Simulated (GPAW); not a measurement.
Crystal: Fe.

```
Fe
1.0
     0.00000    1.94174    1.96511
     1.49844    0.00000    1.96511
     1.49844    1.94174    0.00000
Fe
1
Direct
  0.00000 0.00000 0.00000
```

Base run:

* Program: GPAW 26.7.0
* Functional: PBEsol
* Potentials or basis: PAW data sets generated in the run's folder for this functional
* Cutoff: 600 eV
* Basis: pw
* k mesh: 11 × 11 × 11
* Occupations: fermi-dirac, width 0.05 eV
* Spin: collinear spin, ferromagnetic start
* Starting moments: [3.0] μB
* Hubbard terms: Fe d U = 3 eV

Its results: pressure 14.5 GPa; net moment 2.82 μB per cell; site moments Fe +2.95 μB.

**Question.** After a change of settings the same cell gave: pressure 42.7 GPa; net moment 3.22 μB per cell; site moments Fe +3.44 μB. Which change was it?
A. hubbard terms from Fe d U = 3 eV to Fe d U = 8 eV
B. hubbard terms from Fe d U = 3 eV to Fe d U = 1 eV
C. hubbard terms from Fe d U = 3 eV to none

**Answer.** A.

Caveats: the U is typed as a test and isn't derived for this compound; the pressure on the cell as given is tens of GPa (some runs).

Runs at the PBE level aren't shown here.

Wall time of the runs: PBEsol band structure, 45 s; PBEsol+U band structure (6 runs), 45 to 90 s each. They ran on one thread of Arm Neoverse V2. The times give a sense of scale, and aren't a controlled comparison. The hosts were shared with other jobs, which can slow a run.
